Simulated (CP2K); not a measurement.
TiAs:

```xyz
4
Lattice="3.6802 0.0000 0.0000 -1.8401 3.1871 0.0000 0.0000 0.0000 6.0237" Properties=species:S:1:pos:R:3 pbc="T T T"
As    0.0000    2.1248    1.5059
As    1.8401    1.0624    4.5178
Ti    0.0000    0.0000    0.0000
Ti    0.0000    0.0000    3.0118
```

The cell is a database's computed one.

Base run:

```yaml
Program: CP2K 2026.2
Functional: PBEsol
Potentials_or_basis: POTENTIAL_UZH As GTH-PBE-q5, Ti GTH-PBE-q12; TZV2P-MOLOPT-PBE-GTH basis
Density_cutoff: 6123 eV
k_mesh: 8 × 8 × 5
Occupations: fermi-dirac, width 0.05 eV
Spin: no spin polarisation
```

Its results: band gap on the k mesh none (metal or under the smearing width); pressure -1.7 GPa.

The run is repeated on the same cell with these changes: potentials or basis from POTENTIAL_UZH As GTH-PBE-q5, Ti GTH-PBE-q12; TZV2P-MOLOPT-PBE-GTH basis to POTENTIAL_UZH As GTH-PBE-q5, Ti GTH-PBE-q12; ccGRB-D basis; basis sets from As TZV2P-MOLOPT-PBE-GTH-q5, Ti TZV2P-MOLOPT-PBE-GTH-q12 to As ccGRB-D-q5, Ti ccGRB-D-q12. What comes out?

Band gap on the k mesh none (metal or under the smearing width); pressure -0.6 GPa.

Caveats: the potentials were made for another functional, which shifts forces and pressure; the basis of atomic orbitals isn't converged, which shifts pressures, moduli and gaps.

Timing: of two timed runs behind this (PBEsol band structure; inputs of 4 atoms), the shorter took 16 s of wall time and the longer 40 s, on 4 MPI ranks of Arm Neoverse V1. Launch command: `OMP_NUM_THREADS=1 mpirun -n 4 cp2k.psmp -i tias_bands.inp -o tias_bands.out`. The hosts were shared with other jobs, which can slow a run.
